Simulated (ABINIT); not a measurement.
The system is HgS.

```xyz
2
Lattice="0.0000 2.9259 2.9259 2.9259 0.0000 2.9259 2.9259 2.9259 0.0000" Properties=species:S:1:pos:R:3 pbc="T T T"
Hg    0.0000    0.0000    0.0000
S     4.3888    4.3888    4.3888
```

Measurements of this composition are mostly on another form, of space group No. 152.

| Item | Value |
| --- | --- |
| Program | ABINIT 10.8.3 (patched build) |
| Task | relaxation of cell and atoms |
| Functional | LDA |
| Potentials or basis | PseudoDojo NC SR LDA v0.4.1 standard |
| Cutoff | 816 eV |
| k mesh | 6 × 6 × 6 |
| Occupations | fermi-dirac, width 0.05 eV |
| Spin | no spin polarisation |

At the start: pressure -1.4 GPa; volume 25.05 Å³/atom.

**Question.** Where does the relaxation end?

**Answer.** Over 4 steps the energy falls by 2.2 meV/atom and the volume is 24.53 Å³/atom (-2.1 %); space group F-43m (No. 216, to 0.05 Å).

Step by step:
```
step  energy change (eV)  largest force (eV/Å)  pressure (GPa)  volume (Å³)
   1              0.0000                0.0000           -1.35        50.09
   2             -0.0016                0.0000           -1.09        49.89
   3             -0.0045                0.0000            0.03        49.04
   4             -0.0045                0.0000            0.00        49.05
```

Final structure:
```
CELL_PARAMETERS angstrom
0.00000 2.90546 2.90546
2.90546 0.00000 2.90546
2.90546 2.90546 0.00000
ATOMIC_POSITIONS crystal
Hg 0.00000 0.00000 0.00000
S 0.75000 0.75000 0.75000
```

Time and hardware: the LDA cell relaxation behind this (2 atoms in its input) took 1.7 min on one thread of Arm Neoverse V2. Command: `abinit run.abi > log 2>&1`. The host was shared with other jobs.
